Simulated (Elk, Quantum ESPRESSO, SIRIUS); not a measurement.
**One calculation of Rb, 3 ways**

```
CELL_PARAMETERS angstrom
-2.80250 2.80250 2.80250
2.80250 -2.80250 2.80250
2.80250 2.80250 -2.80250
ATOMIC_POSITIONS crystal
Rb 0.00000 0.00000 0.00000
```

Alike in all runs: task equation of state; functional PBEsol; k mesh 7 × 7 × 7; occupations fermi-dirac, width 0.05 eV; no spin polarisation; no spin-orbit coupling.

```
                               program and potentials  plane-wave cutoff (eV)  notes  equilibrium volume (Å³/atom)  bulk modulus (GPa)
Quantum ESPRESSO, PseudoDojo 0.4.1 SR PBEsol standard                     626      -                         86.13                 2.9
        SIRIUS, all-electron FP-LAPW, apw+lo standard                       -      -                         86.01                 3.0
                Elk, all-electron APW+lo, large basis                       -      -                         86.09                 2.9
```

The equilibrium volume spans 86.01 (SIRIUS, all-electron FP-LAPW, apw+lo standard) to 86.13 Å³/atom (Quantum ESPRESSO, PseudoDojo 0.4.1 SR PBEsol standard), with all-electron results at 86.01 to 86.09. The bulk modulus spans 2.9 (Elk, all-electron APW+lo, large basis) to 3.0 GPa (SIRIUS, all-electron FP-LAPW, apw+lo standard), with all-electron results at 2.9 to 3.0. For a metal such a mesh isn't converged, which the comparison doesn't need.

Differences between rows come from potentials, basis sets and numerical settings, since the functional is the same but for its coding. Runs on potential files found faulty are left out.

Wall-clock times: PBEsol equation of state in Quantum ESPRESSO, 54 s on one thread of Arm Neoverse V2. Each time covers all that its run computed. The hosts were shared with other jobs. The version of Quantum ESPRESSO was 7.5.
